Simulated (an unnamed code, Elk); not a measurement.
AgF: levels with and without spin–orbit coupling

```
Ag F
1.0
     0.00000    2.46089    2.46089
     2.46089    0.00000    2.46089
     2.46089    2.46089    0.00000
Ag F
1 1
Direct
  0.00000 0.00000 0.00000
  0.50000 0.50000 0.50000
```

Atoms are numbered in the order listed.

The cell is the one relaxed in the Materials Project (mp-7592), not relaxed further here; entries there can be hypothetical.

Levels of theory: DFT, PBE, all-electron APW+lo, Dirac cores, scalar-relativistic bands (Elk 11.2.3 with local patches); DFT, PBE, all-electron APW+lo, Dirac cores, scalar-relativistic bands with second-variational spin-orbit coupling (Elk 11.2.3 with local patches).

Numerical set-up: a Γ-centred 12×12×12 k mesh, Fermi–Dirac smearing of 0.0816 eV, R·Kmax = 8 on the mean sphere radius, lmax = 10, no spin polarisation; the unnamed code's LAPW agrees with Elk's plain run of this crystal in finding no gap (where the two part, Elk's levels and gaps are left out).

Levels between -4 and 3 eV, each run counted from its own valence-band top where it has a gap, else its Fermi level. Scalar levels are listed once for both spins; with the coupling every spinor state is counted. Levels near the edges of the range can cross them.

Question: At Γ (0.000, 0.000, 0.000) the scalar-relativistic levels are -3.54 (×3), -2.08 (×3), -1.72 (×2), -0.69. What are they with spin–orbit coupling?

Answer: -3.61 (×2), -3.54 (×4), -2.35 (×4), -1.91 (×2), -1.64 (×4), -0.72 (×2).

Question: At X (0.500, 0.000, 0.500) the scalar-relativistic levels are -3.93 (×2), -2.66, -1.71, -1.41, -1.27 (×2). What are they with spin–orbit coupling?

Answer: -3.98 (×2), -3.92 (×2), -2.75 (×2), -1.91 (×2), -1.48 (×2), -1.27 (×2), -1.11 (×2).

Question: At W (0.500, 0.250, 0.750) the scalar-relativistic levels are -1.72 (×2), -1.62, -1.27, -0.61. What are they with spin–orbit coupling?

Answer: -1.93 (×2), -1.90 (×2), -1.51 (×2), -1.18 (×2), -0.60 (×2).

Wall times with 2 atoms in the input: unnamed code, 19 s, on one thread (processor not recorded). The unnamed code was a development build.
